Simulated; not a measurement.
WO3: a faulty run and its cure

Someone meant to compute WO3 with PBE, plane waves and PAW and wrote this input.

```yaml
crystal:
  lattice:
    - [5.3031, 0.0, 0.0]
    - [0.0, 5.3031, 0.0]
    - [0.0, 0.0, 3.9348]
  atoms:
    - { symbol: W, position: [0.5, 0.0, 0.9336] }
    - { symbol: W, position: [0.0, 0.5, 0.0664] }
    - { symbol: O, position: [0.25, 0.75, 0.0] }
    - { symbol: O, position: [0.75, 0.75, 0.0] }
    - { symbol: O, position: [0.75, 0.25, 0.0] }
    - { symbol: O, position: [0.25, 0.25, 0.0] }
    - { symbol: O, position: [0.5, 0.0, 0.494] }
    - { symbol: O, position: [0.0, 0.5, 0.506] }
basis:
  ecutwfc: 420
kpoints:
  mp_grid: { grid: [6, 6, 8] }
hamiltonian:
  xc: gga
scf:
  occupations: { method: gaussian, width: 0.02 }
output:
  forces: true
  stress: true
  eigenvalues: true
```

Command:

```bash
dft run input.yaml --threads 2 --pin off --max-ram 5120MiB --backend cpu --events-out ev --progress --plain --runs-dir out
```

From the log:

```text
Error: YAML parse error: error: line 20 column 7: hamiltonian.xc: unknown variant `gga`, expected one of `lda`, `lda-pw`, `pw92`, `pbe`, `pbesol`, `rpbe`, `revpbe`, `blyp`, `pbe0`, `revpbe0`, `b3lyp`, `b3lyp5`, `hse06`, `wpbeh`, `hiss`, `lc_wpbe`, `cam_b3lyp`, `hf`, `r2scan`, `r2scanh`, `r2scan0`, `r2scan50`
  --> <input>:20:7
   |
18 |   mp_grid: { grid: [6, 6, 8] }
19 | hamiltonian:
20 |   xc: gga
   |       ^ hamiltonian.xc: unknown variant `gga`, expected one of `lda`, `lda-pw`, `pw92`, `pbe`, `pbesol`, `rpbe`, `revpbe`, `blyp`, `pbe0`, `revpbe0`, `b3lyp`, `b3lyp5`, `hse06`, `wpbeh`, `hiss`, `lc_wpbe`, `cam_b3lyp`, `hf`, `r2scan`, `r2scanh`, `r2scan0`, `r2scan50`
21 | scf:
22 |   occupations: { method: gaussian, width: 0.02 }
   |
```

Task: Why did this happen?

Result: The fault is a functional's name that the program doesn't know. The name isn't in the program's list. The cure is a listed name.

Fix:

```diff
 hamiltonian:
-  xc: gga
+  xc: pbe
```

With the mended input the run converges and gives a pressure of 7.63 GPa, a gap on the mesh of 0.65 eV.

The mended run took 16 s on 2 threads of Intel(R) Xeon(R) Processor @ 2.50GHz (Skylake/Cascade Lake), on a shared host, peak memory 0.49 GiB.

This form isn't the usual stable structure of the compound.